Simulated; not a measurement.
**SiC with Ge replacing Si: Gradients around a point defect**

Defect: Ge replacing Si, neutral cell, 54 atoms; a supercell of SiC (zinc blende type, F-43m) built from an entry of the Crystallography Open Database (COD), with the ions relaxed around the defect (PBE).

Space group F-43m (No. 216); a = 13.0740 Å.

```csv
site,Wyckoff,site symmetry,x,y,z
Ge,4a,-43m,0.0000,0.0000,0.0000
Si2,48h,..m,0.1673,0.9998,0.1673
Si5,16e,.3m,0.3333,0.8333,0.1667
Si9,16e,.3m,0.6667,0.6667,0.3333
Si15,24f,2.mm,0.5000,0.6667,0.5000
C28,16e,.3m,0.0863,0.9137,0.0863
C29,24g,2.mm,0.2500,0.9166,0.2500
C33,48h,..m,0.5833,0.7501,0.4167
C41,16e,.3m,0.4167,0.5833,0.4167
C54,4c,-43m,0.7500,0.2500,0.7500
```

One atom of each set is listed; the run and its k-mesh use a cell of 54 atoms with edges of 9.24, 9.24, 9.24 Å.

Method: Kohn–Sham DFT, PBE, plane waves and PAW (field gradients read without the response of the frozen cores, which leaves them typically 4 to 6 % off), scalar-relativistic, 420 eV cutoff, Γ-centred 3×3×3 k-points, Fermi–Dirac smearing 0.01 eV.

C_Q = eQV_zz/h, which is 24.18 MHz for Q = 1 b and V_zz = 10²¹ V/m²; η = (V_xx − V_yy)/V_zz.

Moments used: Q(73Ge) = -196.0 mb. A dash for C_Q marks nuclei without such a moment.

(1) What gradients do the nuclei at and around the defect feel?

Results:

(1) The run is not spin-polarised.

```csv
site,atoms alike,distance (Å),to the next image (Å),V_zz (10²¹ V/m²),η,C_Q (MHz)
Ge,1,0.00,9.24,0.00,–,0
C28,4,1.95,7.73,0.86,0.00,–
Si2,12,3.09,6.15,0.30,0.30,–
C33,12,3.61,6.45,0.018,0.86,–
Si15,6,4.36,6.89,-0.013,0.27,–
C29,6,4.75,4.75,-0.21,0.02,–
Si5,4,5.34,5.34,<0.005,–,–
Si9,4,5.34,5.34,-0.019,0.00,–
C41,4,5.66,5.66,<0.005,–,–
C54,1,5.66,5.66,0.00,–,–
```

In the pure host every site is cubic and has no gradient, so all of these come from the defect and its images; values under about 0.05 can also be noise of the relaxation.

The impurity has 4 C at 1.95 Å.

The defect repeats with the cell of 54 atoms, so it feels its images. C29, Si5, Si9, C41 and C54 lie about as near to a second image as to the first, so V_zz and η there (zeros too) aren't those beside a lone defect. The relaxation keeps the site symmetry -43m of the start, so the impurity can't leave its site; a start off the site could end lower.

Time and hardware: the run behind this (54 atoms in its input) needed 56 s of wall time on 4 threads of Intel Xeon Platinum 8259CL (Skylake/Cascade Lake), with a peak memory of 2.3 GiB. The command was `dft run input.yaml --threads 4 --pin off --max-ram 8192MiB --backend cpu --events-out ev --progress --plain --runs-dir out`. The machine was shared with other jobs. The program was a development build.
